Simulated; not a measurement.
**SCF log, Ti$_{3}$O$_{5}$**

The cell (16 atoms) is Ti$_{3}$O$_{5}$ in the coordinates of a database entry, unrelaxed (space group Cmcm). Forces or pressure are large there, so the entry is far from the computed equilibrium and may be faulty or of a sample under other conditions. Source: COD entry 1530663; the sample's temperature and pressure aren't taken into account, and it need not be the stable phase.

The calculation used a development build ahead of 0.2.0, DFT, PBE, PAW, plane waves, scalar-relativistic.

The input:

```yaml
crystal:
  lattice:
    - [1.8735, -4.7325, 0.0]
    - [1.8735, 4.7325, 0.0]
    - [0.0, 0.0, 9.715]
  atoms:
    - { symbol: Ti, position: [0.868, 0.132, 0.061] }
    - { symbol: Ti, position: [0.132, 0.868, 0.561] }
    - { symbol: Ti, position: [0.132, 0.868, 0.939] }
    - { symbol: Ti, position: [0.868, 0.132, 0.439] }
    - { symbol: O, position: [0.696, 0.304, 0.562] }
    - { symbol: O, position: [0.304, 0.696, 0.062] }
    - { symbol: O, position: [0.304, 0.696, 0.438] }
    - { symbol: O, position: [0.696, 0.304, 0.938] }
    - { symbol: O, position: [0.957, 0.043, 0.616] }
    - { symbol: O, position: [0.043, 0.957, 0.116] }
    - { symbol: O, position: [0.043, 0.957, 0.384] }
    - { symbol: O, position: [0.957, 0.043, 0.884] }
    - { symbol: O, position: [0.223, 0.777, 0.75] }
    - { symbol: O, position: [0.777, 0.223, 0.25] }
    - { symbol: Ti, position: [0.805, 0.195, 0.75] }
    - { symbol: Ti, position: [0.195, 0.805, 0.25] }
hamiltonian:
  xc: pbe
  pseudopotentials: { kind: paw }
basis:
  ecutwfc: 420
kpoints:
  mp_grid: { grid: [4, 4, 2] }
scf:
  occupations: { method: fermi_dirac, width: 0.03 }
  lower_state_search: "off"
  algorithm: density_mixing
  max_iter: 60
  mixing: { algorithm: anderson, ndim: 1, beta: 0.05, preconditioner: none }
  convergence: { dm_fallback: { after: 20 } }
output:
  forces: true
  stress: true
```

Launched as:
```sh
dft run input.yaml --threads 2 --pin off --max-ram 5120MiB --backend cpu --events-out ev --progress --plain --runs-dir out
```

Output (shortened):

```
Pseudopotentials: kind: paw
Pseudopotential: Ti, paw, valence charge 12, recommended cutoff 420 eV (normal), Ti.paw
Pseudopotential: O, paw, valence charge 6, recommended cutoff 420 eV (normal), O.paw
Functional definition: PBE
Crystal: 16 atoms, lattice volume = 172.273 Å³
Basis set: ecut = 420 eV, 3409 PW (Γ), exchange–correlation on 72×72×144 points (8 copies of the dense FFT grid, shifted against one another)
Bands: 82, of which v1, the nominal top of the filled ones, is band 66 counted from 1 (65 counted from 0)
Symmetry: 8 space group operations
Space group: Cmcm (ITA 63), of the structure as read, at distance tolerance 5.6e-5 Å
k-points: 14 of 32
Non-local potential: Ti, projectors of the file, l = 0: 3, l = 1: 2, l = 2: 3, l = 3: 1
Non-local potential: O, projectors of the file, l = 0: 2, l = 1: 2, l = 2: 1
Initial density: superposition of atomic densities (neutral atoms: chi_scale 0, normalization atom), corrected by the library's trained network
Initial wavefunctions: pseudopotential atomic-orbital guess
Functional: x = pbe(κ = 0.804, μ = 0.2195149727645171), c = pbe(β = 0.06672455060314922)
SCF iter   1: F=—  HF=-20692.398378 eV  |F-HF|=—  |Δ(HF+E_count)|=         —  Δρ=1.11e-2  dr2=1.03e-1  ethr=1.77e-3  ⟨swp⟩=5.1  Hψ=4345  notcnv=0
SCF iter   2: F=—  HF=-20692.392942 eV  |F-HF|=—  |Δ(HF+E_count)|=   5.44e-3  Δρ=9.85e-3  dr2=6.92e-2  ethr=7.83e-5  ⟨swp⟩=1.6  Hψ=1372  notcnv=0  defer=19
SCF iter   3: F=—  HF=-20692.389822 eV  |F-HF|=—  |Δ(HF+E_count)|=   3.12e-3  Δρ=9.02e-3  dr2=5.60e-2  ethr=5.25e-5  ⟨swp⟩=1.0  Hψ=1095  notcnv=0  defer=19
SCF iter   4: F=—  HF=-20692.387512 eV  |F-HF|=—  |Δ(HF+E_count)|=   2.31e-3  Δρ=8.29e-3  dr2=4.59e-2  ethr=4.24e-5  ⟨swp⟩=1.0  Hψ=1095  notcnv=0  defer=19
SCF iter   5: F=—  HF=-20692.385767 eV  |F-HF|=—  |Δ(HF+E_count)|=   1.75e-3  Δρ=7.64e-3  dr2=3.81e-2  ethr=3.48e-5  ⟨swp⟩=1.0  Hψ=1095  notcnv=0  defer=19
SCF iter   6: F=—  HF=-20692.384439 eV  |F-HF|=—  |Δ(HF+E_count)|=   1.33e-3  Δρ=7.06e-3  dr2=3.19e-2  ethr=2.89e-5  ⟨swp⟩=1.0  Hψ=1095  notcnv=0  defer=19
SCF iter   7: F=—  HF=-20692.383413 eV  |F-HF|=—  |Δ(HF+E_count)|=   1.03e-3  Δρ=6.53e-3  dr2=2.69e-2  ethr=2.42e-5  ⟨swp⟩=1.0  Hψ=1095  notcnv=0  defer=19
[... 6 iterations left out ...]
SCF iter  14: F=—  HF=-20692.380589 eV  |F-HF|=—  |Δ(HF+E_count)|=   1.56e-4  Δρ=3.93e-3  dr2=9.15e-3  ethr=8.03e-6  ⟨swp⟩=1.0  Hψ=1095  notcnv=0  defer=19
SCF iter  15: F=—  HF=-20692.380490 eV  |F-HF|=—  |Δ(HF+E_count)|=   9.93e-5  Δρ=3.67e-3  dr2=7.92e-3  ethr=6.93e-6  ⟨swp⟩=1.0  Hψ=1095  notcnv=0  defer=19
SCF iter  16: F=—  HF=-20692.380421 eV  |F-HF|=—  |Δ(HF+E_count)|=   6.92e-5  Δρ=3.43e-3  dr2=6.86e-3  ethr=6.00e-6  ⟨swp⟩=1.0  Hψ=1095  notcnv=0  defer=19
SCF iter  17: F=—  HF=-20692.380376 eV  |F-HF|=—  |Δ(HF+E_count)|=   4.46e-5  Δρ=3.21e-3  dr2=5.96e-3  ethr=5.20e-6  ⟨swp⟩=1.0  Hψ=1095  notcnv=0  defer=19
SCF iter  18: F=—  HF=-20692.380360 eV  |F-HF|=—  |Δ(HF+E_count)|=   1.66e-5  Δρ=3.00e-3  dr2=5.18e-3  ethr=4.51e-6  ⟨swp⟩=1.0  Hψ=1095  notcnv=0  defer=19
SCF iter  19: F=—  HF=-20692.380353 eV  |F-HF|=—  |Δ(HF+E_count)|=   6.29e-6  Δρ=2.81e-3  dr2=4.51e-3  ethr=3.92e-6  ⟨swp⟩=1.0  Hψ=1095  notcnv=0  defer=19
SCF iter  20: F=—  HF=-20692.380360 eV  |F-HF|=—  |Δ(HF+E_count)|=   6.65e-6  Δρ=2.63e-3  dr2=3.93e-3  ethr=3.41e-6  ⟨swp⟩=1.0  Hψ=1095  notcnv=0  defer=19
WARN: density mixing stalled (dr2 = 3.93e-3 eV after 20 iterations); switching to direct minimisation
SCF iter  21: F=—  HF=-20692.380630 eV  |F-HF|=—  |Δ(HF+E_count)|=   2.70e-4  Δρ=2.46e-3  dr2=3.43e-3  ethr=7.58e-7  ⟨swp⟩=7.1  Hψ=2927  notcnv=0
Mixer restart at iter 21: flushing history
SCF iter  22: F=—  HF=-20692.381466 eV  |F-HF|=—  |Δ(HF+E_count)|=   8.36e-4  Δρ=4.27e-4  dr2=2.94e-4  ethr=7.58e-7  ⟨swp⟩=7.1  Hψ=7005  notcnv=0
SCF iter  23: F=—  HF=-20692.381406 eV  |F-HF|=—  |Δ(HF+E_count)|=   6.05e-5  Δρ=9.61e-5  dr2=1.16e-5  ethr=2.23e-7  ⟨swp⟩=3.7  Hψ=3904  notcnv=0
SCF iter  24: F=—  HF=-20692.381403 eV  |F-HF|=—  |Δ(HF+E_count)|=   3.27e-6  Δρ=7.64e-6  dr2=7.47e-8  ethr=7.58e-11  ⟨swp⟩=5.3  Hψ=4815  notcnv=0
SCF iter  25: F=-20692.381403 eV  HF=-20692.381403 eV  |F-HF|=4.88e-9  |Δ(HF+E_count)|=   1.89e-8  Δρ=1.98e-6  dr2=5.28e-9  ethr=5.66e-11  ⟨swp⟩=2.0  Hψ=3732  notcnv=0
SCF 1 converged in 25 iterations: F = -20692.381403 eV  dr2 = 5.28e-9
  greatest PAW one-centre occupation: 0.999 electrons in one spin orbital (limit 2), on the Ti atom at site 3 (counted from 0), in its partial waves of l = 0
SCF converged after 25 iterations
Stability not checked: this state was not tested for a lower state beside it, because a direct minimisation reached the state, and no test of it is asked (direct_minimisation; see scf.lower_state_search)
Free energy (F): -20692.381403 eV
Harris-Foulkes:  -20692.381403 eV  (|F-HF|=4.88e-9)
Internal energy: -20692.336844 eV  (E = F + TS)
E sigma→0 (E₀):  -20692.359123 eV
Entropy (-TS):   -0.044559 eV (-2.785 meV/atom)
Fermi energy:    12.822584 eV
--- Per-component energies (eV) ---
  E_band       = -1079.106810
  E_kinetic    = 3434.052472
  E_local      = -9753.795590  (includes V_loc(G=0)·N_el)
  E_nonlocal   = 516.752091
  E_hartree    = 3898.118816
  E_xc         = -1337.359793
  E_vxc        = -1693.246271  (∫ρ·V_xc dr)
  E_paw        = -7866.340273  (= ΣΔE_a)
  E_vpaw       = -1379.131525  (= ΣTr[D̂ρ^β])
  E_aug_tail   = 0.025988  (compensation charges beyond the density's cutoff)
  E_ewald      = -9583.790555
  E_smearing   = -0.044559  (= −TS)
  E_closure    = -0.000000  (closes the sum)
  Σ components = -20692.381403   (vs F -20692.381403, Δ=0.00e0)
--- Forces (eV/Å), atoms counted from 1 ---
  atom   1  Ti     0.00000000     3.29236051     0.44039347
  atom   2  Ti    -0.00000000    -3.29236051     0.44039347
  atom   3  Ti    -0.00000000    -3.29236051    -0.44039347
  atom   4  Ti     0.00000000     3.29236051    -0.44039347
  atom   5  O      0.00000000     1.62775728     0.62671328
  atom   6  O     -0.00000000    -1.62775728     0.62671328
  atom   7  O     -0.00000000    -1.62775728    -0.62671328
  atom   8  O      0.00000000     1.62775728    -0.62671328
  atom   9  O     -0.00000000     2.18022747     2.52593861
  atom  10  O      0.00000000    -2.18022747     2.52593861
  atom  11  O      0.00000000    -2.18022747    -2.52593861
  atom  12  O     -0.00000000     2.18022747    -2.52593861
  atom  13  O      0.00000000    -0.37864288     0.00000000
  atom  14  O     -0.00000000     0.37864288     0.00000000
  atom  15  Ti    -0.00000000     0.90085719     0.00000000
  atom  16  Ti     0.00000000    -0.90085719     0.00000000
  max |Σ_I F_I| component: 8.88e-16 eV/Å
--- Stress (GPa, compression-positive) ---
        9.816928       0.000000      -0.000000
        0.000000      37.485772       0.000000
       -0.000000       0.000000      26.315959
  P = ⅓ Tr σ = 24.5396 GPa (245.396 kbar)
--- Band table (eV; the first three rows and the last of 14) ---
k-point 0: bands = ["-45.9550", "-45.9494", "-45.8771", "-45.8749", "-45.7462", "-45.7427", "-22.8814", "-22.8513", "-22.4552", "-22.4271", "-22.3306", "-22.2833", "-22.2767", "-22.2640", "-22.1831", "-22.1660", "-22.1435", "-22.1422", "-22.1350", "-22.1323", "-22.1001", "-21.9757", "-21.9373", "-21.9309", "-8.9675", "-8.4131", "-7.9246", "-7.7146", "-7.6169", "-7.5684", "-7.3509", "-7.3007", "-7.2579", "-7.2400", "4.2773", "4.3376", "4.7931", "4.8397", "4.9634", "5.0913", "5.2125", "5.2125", "5.3381", "5.3524", "5.6011", "5.6016", "5.6791", "6.0120", "6.1705", "6.1901", [...]
k-point 1: bands = ["-45.9523", "-45.9523", "-45.8759", "-45.8759", "-45.7444", "-45.7444", "-22.8664", "-22.8664", "-22.4418", "-22.4418", "-22.3393", "-22.3393", "-22.2285", "-22.2285", "-22.1759", "-22.1759", "-22.1526", "-22.1526", "-22.1366", "-22.1366", "-22.0327", "-22.0327", "-21.9341", "-21.9341", "-8.7529", "-8.7529", "-7.7594", "-7.7594", "-7.5455", "-7.5455", "-7.3439", "-7.3439", "-7.2748", "-7.2748", "4.4026", "4.4026", "4.7050", "4.7050", "4.8665", "4.8665", "5.1049", "5.1049", "5.4943", "5.4943", "5.7785", "5.7785", "5.7941", "5.7941", "6.1973", "6.1973", [...]
k-point 2: bands = ["-45.9472", "-45.9430", "-45.8805", "-45.8785", "-45.7455", "-45.7427", "-22.8561", "-22.8284", "-22.5028", "-22.4779", "-22.3474", "-22.3179", "-22.2756", "-22.2638", "-22.2375", "-22.2127", "-22.1986", "-22.1586", "-22.1250", "-22.0997", "-22.0633", "-21.9873", "-21.9657", "-21.9447", "-8.6567", "-8.1287", "-7.7407", "-7.6997", "-7.5739", "-7.4312", "-7.3513", "-7.3107", "-7.1547", "-7.1306", "4.1952", "4.3237", "4.3310", "4.8522", "4.8757", "4.9787", "5.0341", "5.1951", "5.3183", "5.3397", "5.3471", "5.5376", "5.6962", "5.7716", "6.0125", "6.1002", [...]
k-point 13: bands = ["-45.9284", "-45.9284", "-45.8998", "-45.8998", "-45.7446", "-45.7446", "-22.7674", "-22.7674", "-22.6086", "-22.6086", "-22.3129", "-22.3129", "-22.2406", "-22.2406", "-22.2118", "-22.2118", "-22.1030", "-22.1030", "-22.0951", "-22.0951", "-22.0419", "-22.0419", "-21.9316", "-21.9316", "-8.2791", "-8.2791", "-7.9216", "-7.9216", "-7.8658", "-7.8658", "-7.3657", "-7.3657", "-7.2606", "-7.2606", "4.2775", "4.2775", "4.5202", "4.5202", "4.8933", "4.8933", "4.9671", "4.9671", "5.5152", "5.5152", "5.9077", "5.9077", "6.0840", "6.0840", "6.4741", "6.4741", [...]
```

A semilocal functional without U tends to delocalise d and f electrons, and can give a metal where the real compound is an insulator.

The run took 40 s on 2 threads of Arm Neoverse V2 (shared host), peak memory 0.9 GiB.
